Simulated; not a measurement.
Crystal: CaF2.

```
Ca F
1.0
     3.74957    0.00000    0.00000
     0.00000    3.74957    0.00000
     0.00000    0.00000    3.02289
Ca F
1 2
Direct
  0.00000 0.00000 0.50000
  0.50000 0.00000 0.00000
  0.00000 0.50000 0.00000
```

The cell comes from a database or a generator and needn't be the stable form of this composition.

Base run:

```yaml
Program: an electronic-structure code
Functional: HSE06
Potentials_or_basis: built-in PAW
Cutoff: "420 eV (not typed: the program's choice for these potentials)"
k_mesh: 4 × 4 × 5
Occupations: fermi-dirac, width 0.05 eV
Spin: no spin polarisation
```

Its results: band gap on the k mesh 7.48 eV, indirect (least direct gap 8.05 eV); pressure -2.1 GPa.

After a change of settings the same cell gave: band gap on the k mesh 8.68 eV, indirect (least direct gap 9.25 eV); pressure -4.3 GPa. Which change was it?
A. functional from HSE06 to PBE0
B. functional from HSE06 to B3LYP
C. functional from HSE06 to HF
D. functional from HSE06 to r2SCAN0; cutoff from 420 eV (not typed: the program's choice for these potentials) to 500 eV (not typed: the program's choice for these potentials)

D.

Caveats: the PAW data sets come from PBE, with cores solved anew for the run's functional, which leaves a small shift of forces and pressure; the thresholds are loose for stress.

Run times: 10 timed runs behind this (inputs of 3 atoms) needed 16 to 32 s of wall time each (median 22 s), on one NVIDIA H100 GPU, with 2 threads of AMD EPYC 7R13 (Zen 3). Of these: B3LYP band structure, 20 s; r2SCAN0 band structure, 21 s; PBE0 band structure, 22 s; HSE06 band structure, 26 s; HF band structure, 32 s. This isn't a like-for-like benchmark. The hosts were shared, and the program was a development build.
